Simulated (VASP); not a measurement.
Here is a VASP 6.6.1 calculation.

INCAR

```
PREC = Accurate
ENCUT = 520
EDIFF = 1E-7
ISMEAR = -1
SIGMA = 0.05
LREAL = F
LASPH = T
NELM = 150
ALGO = Normal
ISIF = 2
LWAVE = F
LCHARG = F
ISPIN = 2
MAGMOM = 1 0 0 0 0
LORBIT = 11
LMAXMIX = 4
GGA = PE
NBANDS = 24
```

File KPOINTS:

```
regular mesh
0
Gamma
  8 8 8
```

The input POSCAR:

```
CaNiH3
1.0
    3.5510000000      0.0000000000      0.0000000000
    0.0000000000      3.5510000000      0.0000000000
    0.0000000000      0.0000000000      3.5510000000
Ni Ca H
1 1 3
Direct
   -0.0002990000     -0.0031800000     -0.0032170000
    0.5059130000      0.4903890000      0.4969500000
   -0.0068740000     -0.0059060000      0.5036620000
   -0.0006660000      0.4969600000      0.0036120000
    0.5201390000      0.0071080000     -0.0050100000
```

Potentials or basis: VASP PAW PBE potentials, release 64 (Ni, Ca_sv, H).

Run with:

```bash
$ cat potpaw_PBE.64/Ni/POTCAR potpaw_PBE.64/Ca_sv/POTCAR potpaw_PBE.64/H/POTCAR > POTCAR
$ mpirun -np 1 vasp_std > vasp.out
```

**Question.** Estimate the band gap on the k mesh.

**Answer.** None (metal or under the smearing width).

**Question.** What does it give for the largest force?

**Answer.** 0.315 eV/Å.

**Question.** Predict the net moment.

**Answer.** 0.00 μB per cell.

**Question.** Estimate the pressure.

**Answer.** -1.4 GPa.

Forces on the atoms (eV/Å):
```
Ni   0.140  0.006  0.071
Ca  -0.039  0.105  0.032
H    0.124  0.004 -0.085
H    0.069 -0.004 -0.047
H   -0.294 -0.111  0.030
```

The PBE single point behind this (5 atoms in its input) needed 8.8 min on one MPI rank of Intel Xeon Platinum 8488C (Sapphire Rapids). The host was shared with other jobs.
